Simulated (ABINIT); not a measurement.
MgSi:

```
CELL_PARAMETERS angstrom
2.90839 0.00000 0.00000
0.00000 2.90839 0.00000
0.00000 0.00000 4.10343
ATOMIC_POSITIONS crystal
Si 0.50000 0.50000 0.50000
Mg 0.00000 0.00000 0.00000
```

The cell comes from a database or a generator and needn't be the stable form of this composition.

| Item | Value |
| --- | --- |
| Program | ABINIT 10.8.3 (patched build) |
| Task | relaxation of cell and atoms |
| Functional | PBEsol |
| Potentials or basis | JTH PAW PBE v2.0 |
| Cutoff | 517 eV |
| k mesh | 9 × 9 × 7 |
| Occupations | fermi-dirac, width 0.05 eV |
| Spin | no spin polarisation |

At the start: pressure -1.4 GPa; volume 17.35 Å³/atom.

**Question.** How do energy, volume and symmetry change on relaxing?

**Answer.** Over 8 steps the energy falls by 15.8 meV/atom and the volume is 17.17 Å³/atom (-1.1 %); space group P4/mmm (No. 123, to 0.05 Å).

The path:
```csv
step,energy change (eV),largest force (eV/Å),pressure (GPa),volume (Å³)
1,0.0000,0.0000,-1.42,34.71
2,-0.0067,0.0000,-1.13,34.56
3,-0.0254,0.0000,1.97,33.33
4,-0.0278,0.0000,1.17,33.65
5,-0.0293,0.0000,0.64,33.91
6,-0.0313,0.0000,-0.01,34.30
7,-0.0316,0.0000,-0.12,34.40
8,-0.0317,0.0000,-0.02,34.34
```

Final structure:
```xyz
2
Lattice="2.9693 0.0000 0.0000 0.0000 2.9693 0.0000 0.0000 0.0000 3.8946" Properties=species:S:1:pos:R:3 pbc="T T T"
Si    1.4846    1.4846    1.9473
Mg    0.0000    0.0000    0.0000
```

Caveat: the PAW data sets were made with another functional, which shifts forces and pressure a little.

The PBEsol cell relaxation behind this (2 atoms in its input) took 2.3 min of wall time on one thread of Intel Xeon Platinum 8488C (Sapphire Rapids). The command was `abinit run.abi > log 2>&1`. The host was shared, so the time is rough.
